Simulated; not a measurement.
**HfGeTe, a database entry at a rescaled volume**

```
Hf Te Ge
1.0
     3.92947    0.00000    0.00000
     0.00000    3.92947    0.00000
     0.00000    0.00000    8.63062
Hf Te Ge
2 2 2
Direct
  0.00000 0.50000 0.24100
  0.50000 0.00000 0.75900
  0.00000 0.50000 0.62000
  0.50000 0.00000 0.38000
  0.00000 0.00000 0.00000
  0.50000 0.50000 0.00000
```

The numbers come from plane-wave PAW DFT: PBE, no spin polarisation, 420 eV, 9×9×4 Γ-centred k points, fermi-dirac occupations (width 0.1273 eV). Nothing was relaxed.

**Stress.** The pressure is -2.0 GPa (compression positive), so with the atoms held at these fractions the cell would first shrink. The principal stresses -2.4, -2.4, -1.1 GPa differ, so its shape would change too.
**Contacts.** Ge–Ge at 2.78 Å: least valence density 0.28 e/Å³ and ELF 0.49 there. Hf–Ge at 2.86 Å: least valence density 0.28 e/Å³ and ELF 0.35 there. Hf–Te at 3.03 Å: least valence density 0.25 e/Å³ and ELF 0.29 there. Both are smooth PAW fields, read partly inside the augmentation spheres.
**Forces.** The largest is on Hf1 (and as large on other atoms): 0.52 eV/Å, components (0.00, 0.00, 0.52). It makes 137° with the line to a nearest neighbour, Ge5 at 2.86 Å, pointing away from it.
**Formation energy.** -0.65 eV an atom against the elements' usual phases (free molecules for gases, crystals otherwise, with no correction for O₂ or N₂), so it is bound against them; other compounds may still compete. Relaxing would lower it.
**Electronic structure.** It is a metal on this mesh, though the bands barely overlap, with about 0.54 states/eV a cell as the mean within 0.25 eV of the Fermi level, mostly Hf d (51 %), Ge p (25 %) and Te p (14 %).
**Charges.** Bader charges in e: Hf +1.52, Ge -0.64, Te -0.87. In the mean Hf gives up most and Te takes most.

Origin: a database entry at a rescaled volume.

Time and hardware: the run behind this (6 atoms in its input) took 71 s (wall time) on one thread (processor not recorded). The program was a development build.
